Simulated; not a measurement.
# TiO2 (I4_1/amd): optical spectrum in Python

Where does TiO2 (I4_1/amd) absorb light? The task is an optical spectrum, for TiO2 (I4_1/amd).

Computed with the Python package of the program. Level of theory: DFT PBE+D3(BJ), plane waves, PAW.

## (1) The system

It takes space group I4_1/amd (No. 141, tetragonal). The conventional cell has a = 3.784 Å, b = 3.784 Å, c = 9.515 Å, α = 90.00°, β = 90.00°, γ = 90.00°. Ti (site symmetry -4m2) is surrounded by 6 O at 1.93 to 1.98 Å. Around O (site symmetry 2mm) lie 3 Ti at 1.93 to 1.98 Å.

No structure file is read: the coordinates are typed or built in the script.

## (2) Script

Input file optics_tio2.py:

```python
# -*- coding: utf-8 -*-
"""Independent-particle optical spectrum of TiO2."""

import warnings

import dft
import matplotlib.pyplot as plt
import numpy as np

warnings.simplefilter("ignore", dft.DeckWarning)

xtal = (
    dft.Lattice.of([-1.8921, 1.8921, 4.7573], [1.8921, -1.8921, 4.7573], [1.8921, 1.8921, -4.7573])
    .atom("Ti", [0.0, 0.0, 0.0])
    .atom("Ti", [0.75, 0.25, 0.5])
    .atom("O", [0.2081, 0.2081, 0.0])
    .atom("O", [0.9581, 0.4581, 0.5])
    .atom("O", [0.5419, 0.0419, 0.5])
    .atom("O", [0.7919, 0.7919, 0.0])
)

setup = (
    xtal.calculation()
    .functional("pbe", dispersion="D3(BJ)")
    .basis(510)
    .kpoints(7, 7, 7)
    .occupations("Fixed")
    .optics(energy_step=0.05, nscf_kmesh=(10, 10, 10), scissors=1.0)
)
done = setup.run()
spectra = done.optics()
energy, filling = np.asarray(spectra.photon_energy_ev), spectra.band_filling
gapped = filling.kind == "insulating"
eps1 = np.asarray(filling.eps1 if gapped else filling.eps1_interband)[:3].mean(axis=0)
eps2 = np.asarray(filling.eps2 if gapped else filling.eps2_interband)[:3].mean(axis=0)
print("filling:", filling.kind, "- valid up to", round(spectra.valid_up_to_ev, 2), "eV,", spectra.n_bands, "bands")
top = min(8, spectra.valid_up_to_ev)
# mean of xx, yy and zz; between bands only where the bands are partly filled
shown = energy <= top
plt.figure(figsize=(4.8, 3.2))
plt.plot(energy[shown], eps1[shown], label="eps1")
plt.plot(energy[shown], eps2[shown], label="eps2")
plt.xlabel("photon energy (eV)")
plt.legend()
plt.tight_layout()
plt.savefig("optics.png", dpi=100)
peak = int(np.argmax(np.where(shown & (energy > 0.3), eps2, 0)))
print(f"strongest absorption at {energy[peak]:.2f} eV, eps2 = {eps2[peak]:.2f}")
if gapped:
    print("eps_inf, bands beyond those summed included:", np.round(filling.eps_inf[:3], 3))
print("f-sum electrons:", np.round(filling.get("f_sum_n_eff"), 3))
```

## (3) What the engine is handed

The engine receives this input:

```yaml
crystal:
  lattice:
    - [-1.8921, 1.8921, 4.7573]
    - [1.8921, -1.8921, 4.7573]
    - [1.8921, 1.8921, -4.7573]
  atoms:
    - { symbol: Ti, position: [0.0, 0.0, 0.0] }
    - { symbol: Ti, position: [0.75, 0.25, 0.5] }
    - { symbol: O, position: [0.2081, 0.2081, 0.0] }
    - { symbol: O, position: [0.9581, 0.4581, 0.5] }
    - { symbol: O, position: [0.5419, 0.0419, 0.5] }
    - { symbol: O, position: [0.7919, 0.7919, 0.0] }
basis:
  ecutwfc: 510.0
kpoints:
  mp_grid:
    grid: [7, 7, 7]
hamiltonian:
  xc: pbe
  dispersion: d3bj
scf:
  occupations:
    method: fixed
output:
  optics:
    de: 0.05
    scissors: 1.0
    nscf_kmesh:
      grid: [10, 10, 10]
```

## (4) Running it

Run with:

```bash
> python optics_tio2.py
```

**Question.** What results will this script give? Wanted: free energy; gap on the mesh; strongest absorption at; spectrum valid up to.

The runs gave:

| quantity | value |
| --- | --- |
| free energy | -7278.8497 eV (-1213.1416 eV/atom) |
| gap on the mesh | 2.12 eV |
| strongest absorption at | 4.75 eV |
| spectrum valid up to | 5.01 eV |

**Reading.** The spectrum is that of independent particles, from transitions between bands: no excitons. The input shifts the empty bands up by 1.0 eV (scissors), which sets the onset. The bands solved make it valid up to 5.01 eV only. On the mesh the gap is 2.12 eV; the true edges may lie between its points. A measured gap of TiO2 is 3.79 eV (an exciton energy, a little under the gap; 20 K; “Strongly bound excitons in anatase TiO2 single crystals and nanoparticles”, 2016, arxiv:1601.01244); the calculated 2.12 eV misses it by -44.1 %. 2 values of this kind are on record (3.17 to 3.79 eV); this one was drawn at random. Semilocal functionals underestimate gaps, which is the main cause of such a shortfall; excitons and temperature, left out, lower measured gaps and so can't explain it. Notes:
- The run is spin-unpolarised.
- The empty bands are shifted up by the scissors value typed.
- Averages over directions belong to no single polarisation, least of all in layered crystals.
- Independent-particle spectra on Kohn-Sham bands hold no excitons.

**Sources of the measured values.**

**Q: What are the cell and the bond lengths?**

A: Anatase is tetragonal, space group I4₁/amd, with compiled cell edges a = 3.7842 Å and c = 9.5146 Å [6]. A compiled EXAFS result, taken at the Ti K edge, puts the six nearest oxygens at an average of 1.97 Å from titanium [7]; the shell in fact consists of four shorter and two slightly longer bonds. The handbook density of 3.84 g/cm³ [8] is a little over 1% below what this cell implies for stoichiometric TiO₂. The density therefore suits a rough check only.

**Q: Where does direct optical absorption set in?**

A: Ellipsometry at 20 K on an undoped single crystal shows a sharp peak at 3.79 eV for light polarized perpendicular to c, with an Urbach tail below it, and a broader feature at 4.61 eV [5]. For light polarized along c the peak is at 4.13 eV [5]. The 3.79 and 4.13 eV peaks stay in place in a crystal n-doped to 2 × 10¹⁹ cm⁻³ [5]. The source reports strongly bound excitons in anatase [5], so the 3.79 eV peak is not the direct quasiparticle gap, which lies higher by roughly 0.2 eV. The smallest gap is indirect and lies below the peak.

**Q: Where are the Raman lines?**

A: In a commercial powder with crystallites of about 200 nm, excited at 514.5 nm, the Eg modes are at 143.0 (at 298 K), 197.8 and 638.4 cm⁻¹, and the lower B1g mode is at 394.8 cm⁻¹, all at room temperature and within ±0.6 cm⁻¹ [2]. A single position, 516.1 cm⁻¹, is given for both A1g and the upper B1g mode [2], so it cannot test the splitting between them.

**Q: How do the infrared modes respond to strain?**

A: Single-crystal values quoted from earlier work put the two transverse Eu modes at 262.0 and 435 cm⁻¹, and the A2u mode at 367 cm⁻¹ [9]. Epitaxial films on (110) NdGaO₃, stretched in the plane and compressed along c, have lower Eu frequencies at room temperature. In a 20 nm film strained by 1.67% along a and 1.44% along b, the lower mode is at 242.7 or 244.6 cm⁻¹, depending on polarization, and the upper one at 425.8 or 424.9 cm⁻¹ [9]. In films of 80 and 100 nm, with strains of 0.8% or less, the lower mode lies between 252.8 and 257.3 cm⁻¹ [9]. The source regards the shifts in these two films as equal within error, and argues from the small Eu shifts that a dramatic softening of the A2u mode is unlikely [9].

**Q: What is its thermochemistry at room temperature?**

A: Compiled values give an enthalpy of formation from the elements of −224.6 kcal/mol at 298.15 K [1], a standard entropy of 49.9 J/(mol K) at 298 K [3] and a heat capacity Cp of 55.3 J/(mol K) at 298.15 K [4]. The enthalpy is too coarse a test for the energy difference between anatase and rutile, which is only a few kJ/mol.

Sources

[1] a printed reference work, on thermochemical properties of inorganic elements and compounds
[2] "Contactless Temperature Sensing at the Microscale Based on Titanium Dioxide Raman Thermometry" (2021, doi:10.3390/bios11040102)
[3] a printed reference work, on thermochemistry of titanium hydride, halides, oxides, carbide, nitride
[4] a printed reference work, on heat capacities of inorganic compounds
[5] "Strongly bound excitons in anatase TiO2 single crystals and nanoparticles" (2016, arXiv:1601.01244)
[6] a printed reference work, on octahedral connectivity and titanium dioxide polymorph structures
[7] a printed reference work, on structure of silica sonogels and aerogels
[8] a printed reference work, on physical properties and thermochemistry of common oxides
[9] "No clear evidence of ferroelectric order in tensile-strained anatase-TiO2 thin films grown on (110) NdGaO3 substrates" (2016, arXiv:1602.02571)

“Strongly bound excitons in anatase TiO2 single crystals and nanoparticles”, 2016, arxiv:1601.01244 reports, for a bulk crystal of TiO2 at 20 K: band gap 3.79 eV (an exciton energy, a little under the gap).

Run times: two timed runs behind this (inputs of 6 atoms) took 1.7 min of wall time each, on one thread of Intel Xeon Platinum 8375C (Ice Lake). The hosts were shared, so the times are rough. The program was a development build.
